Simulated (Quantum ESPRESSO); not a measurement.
**LiHg under changes of volume**

One of the cells (17.757 Å³/atom); the others are scaled copies at fixed shape and fractional positions:

```
Hg Li
1.0
     3.28700    0.00000    0.00000
     0.00000    3.28700    0.00000
     0.00000    0.00000    3.28700
Hg Li
1 1
Direct
  0.50000 0.50000 0.50000
  0.00000 0.00000 0.00000
```

* Program: Quantum ESPRESSO 7.5
* Functional: PBE
* Potentials or basis: SSSP 1.3 efficiency PBE
* Cutoff: 816 eV
* Density cutoff: 5987 eV
* k mesh: 8 × 8 × 8
* Occupations: fermi-dirac, width 0.05 eV
* Spin: no spin polarisation

```csv
volume (Å³/atom),energy over the lowest point (meV/atom),pressure (GPa)
16.692,27.00,4.5
17.047,?,?
17.402,11.23,2.6
17.757,6.16,1.8
18.112,2.57,1.1
18.467,0.54,0.5
18.822,0.00,-0.2
```

Task: What does the run at 17.047 Å³/atom give?

Result: Energy over the lowest point 18.00 meV/atom; pressure 3.5 GPa.

Worked out: A Birch-Murnaghan fit of order 3 (a polynomial in V^(-2/3)) to the other rows has its minimum at 18.80 Å³/atom with B0 = V·E''(V) = 32 GPa (rough, since the energies scatter). It gives 18.19 meV/atom at 17.047 Å³/atom, against the run's 18.00, and -dE/dV = 3.5 GPa, against 3.5.

Energies are extrapolated to zero smearing.

Timing: 7 timed runs behind this (PBE single point; inputs of 2 atoms) took 17 to 23 s of wall time each (median 19 s), on one thread of Arm Neoverse V1. Launch command: `OMP_NUM_THREADS=1 pw.x -in pw.in > pw.out`. The hosts were shared with other jobs, which can slow a run.
